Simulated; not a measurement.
Crystal: CuO (Tenorite).

```
CELL_PARAMETERS angstrom
2.34185 -1.71130 0.00000
2.34185 1.71130 0.00000
-0.85003 0.00000 5.05787
ATOMIC_POSITIONS crystal
Cu 0.50000 0.00000 0.50000
Cu 0.00000 0.50000 0.00000
O 0.41840 0.58160 0.75000
O 0.58160 0.41840 0.25000
```

| Property | Result |
| --- | --- |
| Program | unnamed code |
| Task | relaxation of cell and atoms |
| Functional | LDA |
| Potentials or basis | built-in PAW |
| Cutoff | 420 eV (not typed: the program's choice for these potentials) |
| k mesh | 10 × 10 × 5 |
| Occupations | fermi-dirac, width 0.05 eV |
| Spin | no spin polarisation |

At the start: volume 10.13 Å³/atom.

Q: How do energy, volume and symmetry change on relaxing?

A: It ends after 20 steps and the volume is 10.27 Å³/atom (+1.3 %); space group P4_2/mmc (No. 131, to 0.05 Å).

Step by step:
```
step  energy change (eV)  largest force (eV/Å)  volume (Å³)
   1              0.0000                0.4730        40.54
   2             -0.0646                0.3613        39.78
   3             -0.1221                0.0535        39.04
   4             -0.1381                0.0373        39.55
   5             -0.1482                0.0543        40.73
   6             -0.1540                0.0002        40.38
   7             -0.1539                0.0005        40.39
   8             -0.1776                0.0015        40.39
   9             -0.1897                0.0056        40.72
  10             -0.1903                0.0002        40.92
  11             -0.1906                0.0002        40.88
  12             -0.2002                0.0014        40.88
  13             -0.2027                0.0014        41.01
  14             -0.2027                0.0010        41.04
  15             -0.2050                0.0006        41.04
  16             -0.2054                0.0004        41.06
  17             -0.2054                0.0001        41.06
  18             -0.2056                0.0000        41.06
  19             -0.2056                0.0005        41.06
  20             -0.2058                0.0006        41.06
```

Final structure:
```yaml
crystal:
  lattice:
    - [2.01659, -2.01324, 0.15699]
    - [2.01659, 2.01324, 0.15699]
    - [-0.39291, 0.00000, 5.02654]
  atoms:
    - { symbol: Cu, position: [0.50000, 0.00000, 0.50000] }
    - { symbol: Cu, position: [0.00000, 0.50000, 0.00000] }
    - { symbol: O, position: [0.49994, 0.50006, 0.75000] }
    - { symbol: O, position: [0.50006, 0.49994, 0.25000] }
```

Caveat: the plane-wave basis is chosen anew once the cell has moved, so the energies of steps on either side of that aren't comparable; the pressure holds a Pulay correction of +0.9 GPa for the finite cutoff; the run has no spin polarisation; the PAW data sets come from PBE, with cores solved anew for the run's functional, which leaves a small shift of forces and pressure.

The LDA cell relaxation behind this (4 atoms in its input) needed 92 s on 2 threads of Arm Neoverse V2, with a peak memory of 0.42 GiB. Launch command: `dft run input.yaml --threads 2 --pin off --max-ram 5632MiB --backend cpu --events-out ev --progress --plain --runs-dir out`. The host was shared, and the program was a development build.
